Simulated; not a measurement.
**MgZnO₂: clamped-ion strain scan**

Method: DFT LDA, scalar-relativistic, plane waves, PAW. Settings: plane waves to 420 eV, k-mesh 12×12×12 (Γ-centred), Gaussian smearing 0.05 eV. No spin polarisation. Energies are free energies at this smearing, counted from the undisturbed cell; pressure is positive in compression.

Zero of the scan (as given, not relaxed at this level; it stands at -12.7 GPa, and it needn't be the usual structure):

```
CELL_PARAMETERS angstrom
1.52181 0.87862 4.94647
-1.52181 0.87862 4.94647
0.00000 -1.75724 4.94647
ATOMIC_POSITIONS crystal
Mg 0.00000 0.00000 0.00000
Zn 0.50000 0.50000 0.50000
O 0.25291 0.25291 0.25291
O 0.74709 0.74709 0.74709
```

The cell is strained by ε times the Voigt pattern (1, 0, 0, 0, 0, 0) (xx, yy, zz, yz, xz, xy; engineering shear) with fractional coordinates fixed. At -13 GPa the given cell is far from its own equilibrium, so these figures belong to a strongly strained crystal.

| ε | ΔE (meV/atom) |
| --- | --- |
| -0.0400 | -16.8 |
| -0.0300 | -15.4 |
| -0.0200 | -12.1 |
| -0.0100 | -6.9 |
| 0.0000 | 0.0 |
| 0.0100 | 8.5 |
| 0.0200 | 18.5 |
| 0.0300 | 30.0 |
| 0.0400 | 42.7 |

Problem. Predict the stress summed along the pattern (GPa, tension positive) at each point.

Solution.
```tsv
ε	stress summed along the pattern (GPa, tension positive)
-0.0400	0.52
-0.0300	3.83
-0.0200	6.91
-0.0100	9.80
0.0000	12.49
0.0100	15.01
0.0200	17.36
0.0300	19.54
0.0400	21.58
```

Time and hardware: 9 of the runs behind this (LDA single point; inputs of 4 atoms) took 3.9 to 11 s of wall time each (median 9.9 s), on one thread (processor not recorded). Launch command: `dft run input.yaml --threads 1 --pin off --max-ram 1228MiB --backend cpu --events-out ev --progress --plain --runs-dir out`. The program was a development build.
